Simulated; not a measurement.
Theory: DFT PBE, scalar-relativistic, plane waves, PAW. Settings: cutoff 420 eV, Γ-centred meshes spaced at most about 0.3 Å⁻¹, and about 0.25 Å⁻¹ or finer for metals (2π included), Gaussian smearing. No spin polarisation.

Temperature and zero-point effects are left out.

Task: Which of these relaxed structures of LiGe is the lowest in energy?
A.

Space group Cmcm (No. 63). a = 3.429 Å, b = 10.089 Å, c = 4.009 Å, α = 90.00°, β = 90.00°, γ = 90.00°
```tsv
atom	site	symmetry	x	y	z
Li	4c	m2m	0.5000	0.6546	0.7500
Ge	4c	m2m	0.0000	0.5793	0.2500
```

B.

Space group I4_1/a:1 (No. 88). a = 9.865 Å, b = 9.865 Å, c = 5.752 Å, α = 90.00°, β = 90.00°, γ = 90.00°
| atom | site | symmetry | x | y | z |
| --- | --- | --- | --- | --- | --- |
| Li | 16f | 1 | 0.0795 | 0.3641 | 0.0475 |
| Ge | 16f | 1 | 0.1064 | 0.3026 | 0.5134 |

C.

Space group P2_13 (No. 198). a = 5.097 Å, b = 5.097 Å, c = 5.097 Å, α = 90.00°, β = 90.00°, γ = 90.00°
```tsv
atom	site	symmetry	x	y	z
Li	4a	.3.	0.1484	0.3516	0.6484
Ge	4a	.3.	0.8541	0.6459	0.3541
```

Result: B. The next of these, A, lies 42 meV/atom higher. Forms: B I4_1/a; A CrB type, Cmcm; C FeSi (B20) type, P2_13. Counting Ge atoms around Li (those within 1.25 times the shortest such distance or 1.15 times the sum of covalent radii; a plus sign parts nearer from farther groups): B has Li 4+3; A has Li 7; C has Li 7. B holds Ge–Ge bonds in all directions (shortest 2.57 Å); A holds Ge–Ge chains (shortest 2.57 Å) (bonds between like non-metal atoms; other contacts aren't counted). Origin: A, invented, then shaken at random and relaxed again; B, reached from a measured cell (COD), among other starts; C, invented.

Cells relaxed within their symmetry can be saddle points. Some structure types and database cells were kept out of the candidates from the start, so a known form may be missing.
